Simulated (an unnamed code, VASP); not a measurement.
## One calculation of TiSe2, two programs

INCAR

```
PREC = Accurate
ENCUT = 600
EDIFF = 1E-6
ISMEAR = -1
SIGMA = 0.05
LREAL = False
LASPH = True
NELM = 80
ALGO = Fast
ISIF = 3
LWAVE = False
LCHARG = False
GGA = PS
IVDW = 13
IBRION = 2
NSW = 60
EDIFFG = -0.01
```

KPOINTS

```
Automatic mesh
0
Gamma
  9 9 5
```

POSCAR

```
TiSe2
1.0
    3.5360000000      0.0000000000      0.0000000000
   -1.7680000000      3.0622658278      0.0000000000
    0.0000000000      0.0000000000      6.0040000000
Se Ti
2 1
Direct
    0.6666666667      0.3333333333      0.7448000000
    0.3333333333      0.6666666667      0.2552000000
    0.0000000000      0.0000000000      0.0000000000
```

File input.yaml:

```yaml
crystal:
  lattice:
    - [3.536, 0.0, 0.0]
    - [-1.768, 3.0622658278, 0.0]
    - [0.0, 0.0, 6.004]
  atoms:
    - { symbol: Se, position: [0.6666666667, 0.3333333333, 0.7448] }
    - { symbol: Se, position: [0.3333333333, 0.6666666667, 0.2552] }
    - { symbol: Ti, position: [0.0, 0.0, 0.0] }
hamiltonian:
  xc: pbesol
  pseudopotentials: { kind: paw }
  dispersion: d4
kpoints:
  mp_grid: { grid: [9, 9, 5] }
scf:
  occupations: { method: fermi_dirac, width: 0.05 }
output:
  forces: true
  stress: true
relax:
  f_tol: 0.01
  max_steps: 40
  cell: { stress_tol: 0.05 }
```

Alike in both runs: task relaxation of cell and atoms; functional PBEsol; dispersion D4; k mesh 9 × 9 × 5; occupations fermi-dirac, width 0.05 eV; no spin polarisation.

```csv
,VASP,unnamed code
version,VASP 6.6.1,unnamed code
potentials or method,"VASP PAW PBE potentials, release 64 (Se, Ti_sv)",unnamed-code PAW
plane-wave cutoff (eV),600,420
valence electrons in the cell,24,44
```

The unnamed code gave:

| Quantity | Value |
| --- | --- |
| relaxed volume (Å³/atom) | 19.89 |
| relaxed cell length with the largest relative difference (Å) | 3.448 |
| energy change over the relaxation (meV/atom) | -20 |

Problem. What did VASP give for the same quantities?

Solution. Relaxed volume (Å³/atom): 19.88; relaxed cell length with the largest relative difference (Å): 3.447; energy change over the relaxation (meV/atom): -19.

The two sets of potentials don't hold the same shells in valence.

Caveats: the PAW data sets were made with another functional, which shifts forces and pressure a little (VASP); the plane-wave basis is chosen anew once the cell has moved, so the energies of steps on either side of that aren't comparable (unnamed code); the PAW data sets come from PBE, with cores solved anew for the run's functional, which leaves a small shift of forces and pressure (unnamed code).

Cost of the runs:

- unnamed code: 29 s of wall time on 2 threads of an Intel Xeon at 2.5 GHz (Skylake/Cascade Lake), started by `dft run input.yaml --threads 2 --pin off --max-ram 5632MiB --backend cpu --events-out ev --progress --plain --runs-dir out`.

Each run was timed once on a host shared with other jobs, which can slow it. The unnamed code's time covers its whole relaxation, of 7 steps. The unnamed code was a development build.
